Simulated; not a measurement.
**Relaxing Nb₄CoSi**

The calculation used DFT PBE, scalar-relativistic, plane waves, PAW. Cutoff 420 eV, Γ-centred k mesh, Gaussian smearing, no spin polarisation in the final step.

A relaxed cell is given with its space group left out.

```yaml
crystal:
  lattice:
    - [6.20415, 0.00000, 0.00000]
    - [0.00000, 6.20415, 0.00000]
    - [0.00000, 0.00000, 5.01465]
  atoms:
    - { symbol: Nb, position: [0.33328, 0.15233, 0.50000] }
    - { symbol: Nb, position: [0.66672, 0.84767, 0.50000] }
    - { symbol: Nb, position: [0.15233, 0.66672, 0.50000] }
    - { symbol: Nb, position: [0.84767, 0.33328, 0.50000] }
    - { symbol: Nb, position: [0.33328, 0.84767, 0.00000] }
    - { symbol: Nb, position: [0.84767, 0.66672, 0.00000] }
    - { symbol: Nb, position: [0.15233, 0.33328, 0.00000] }
    - { symbol: Nb, position: [0.66672, 0.15233, 0.00000] }
    - { symbol: Co, position: [0.00000, 0.00000, 0.75000] }
    - { symbol: Co, position: [0.00000, 0.00000, 0.25000] }
    - { symbol: Si, position: [0.50000, 0.50000, 0.75000] }
    - { symbol: Si, position: [0.50000, 0.50000, 0.25000] }
```

Formation energies are uncorrected and refer to the elements' standard structures at the same level.

What space group does it have?

P4/mcc (No. 124). Conventional cell: a = 6.204 Å, c = 5.015 Å. Nb is coordinated by 2 Co at 2.60 Å, 2 Si at 2.70 Å, 3 Nb at 2.80–2.97 Å and 8 Nb at 3.14–3.38 Å; around Co lie 2 Co at 2.51 Å and 8 Nb at 2.60 Å; Si has 2 Si at 2.51 Å and 8 Nb at 2.70 Å.

How far does it lie from the elements in energy?

-0.37 eV/atom.

Is it a metal?

Yes, bands cross the Fermi level on the 6×6×8 mesh.

The final run used a 6×6×8 mesh on its 12-atom cell and 0.10 eV smearing. For metals, differences of a few meV/atom aren't resolved.

Cost: 2 runs of about 7.6 core-minutes in all, on Arm Neoverse V1 (shared hosts).